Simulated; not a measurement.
A run of the program:

The input input.yaml:

```yaml
crystal:
  lattice:
    - [0.0, 2.77575, 2.77575]
    - [2.77575, 0.0, 2.77575]
    - [2.77575, 2.77575, 0.0]
  atoms:
    - { symbol: Yb, position: [0.5, 0.5, 0.5], spin: 1.0 }
    - { symbol: P, position: [0.0, 0.0, 0.0] }
hamiltonian:
  xc: pbe
  pseudopotentials: { kind: paw }
magnetization:
  spin_polarized: true
kpoints:
  mp_grid: { grid: [8, 8, 8] }
scf:
  occupations: { method: gaussian, width: 0.026 }
output:
  forces: true
  stress: true
  eigenvalues: true
  write_density: true
  write_potential: true
  elf: true
  volumetric_format: npy
```

Potentials or basis: built-in PAW.

The run is started by

```console
$ dft run input.yaml --threads 2 --pin off --max-ram 5632MiB --backend cpu --events-out ev --progress --plain --runs-dir out
```

Hardware: 2 threads of AMD EPYC 7R43 64-Core Processor (Zen 3), with other jobs on the host.

**Question.** How long does it take, and how much memory?

**Answer.** It took 7.1 s on 2 threads of AMD EPYC 7R43 64-Core Processor (Zen 3), with other jobs on the host, peak memory 0.43 GiB. Counts: scf iterations 13, plane waves 869, k points 29, bands 19.
